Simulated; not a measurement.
## CO2: the effect of functional

Crystal: CO2.

```
CELL_PARAMETERS angstrom
-1.97473 1.97473 3.01406
1.97473 -1.97473 3.01406
1.97473 1.97473 -3.01406
ATOMIC_POSITIONS crystal
O 0.87500 0.95980 0.58480
O 0.37500 0.29020 0.41520
O 0.04020 0.62500 0.91520
O 0.70980 0.12500 0.08480
C 0.00000 0.00000 0.00000
C 0.75000 0.25000 0.50000
```

The cell comes from a database or a generator and needn't be the stable form of this composition.

Alike in all runs:

| Item | Value |
| --- | --- |
| Program | unnamed code |
| Task | band structure |
| Potentials or basis | all-electron LAPW, scalar-relativistic |
| Basis error allowed | 0.002 eV/atom |
| k mesh | 9 × 9 × 9 |
| Occupations | fermi-dirac, width 0.05 eV |
| Spin | no spin polarisation |

| functional | cutoff | gap on the mesh (eV) | pressure (GPa) | largest force (eV/Å) |
| --- | --- | --- | --- | --- |
| PBEsol | 556 eV (chosen from the basis error) | 7.58 | -6.3 | 0.19 |
| LDA | 559 eV (chosen from the basis error) | 7.45 | -13.4 | 0.50 |
| r2SCAN | 556 eV (chosen from the basis error) | ? | ? | ? |

What does the run with functional r2SCAN give?

gap on the mesh 8.49 eV; pressure -7.8 GPa; largest force 0.26 eV/Å.

Wall times with 6 atoms in the input: PBEsol band structure, 63 s; LDA band structure, 68 s; r2SCAN band structure, 75 s. They ran on 4 threads of Intel Xeon at 2.5 GHz (Skylake/Cascade Lake). Each time covers all that its run computed. The hosts were shared, so the times are rough. The program was a development build.
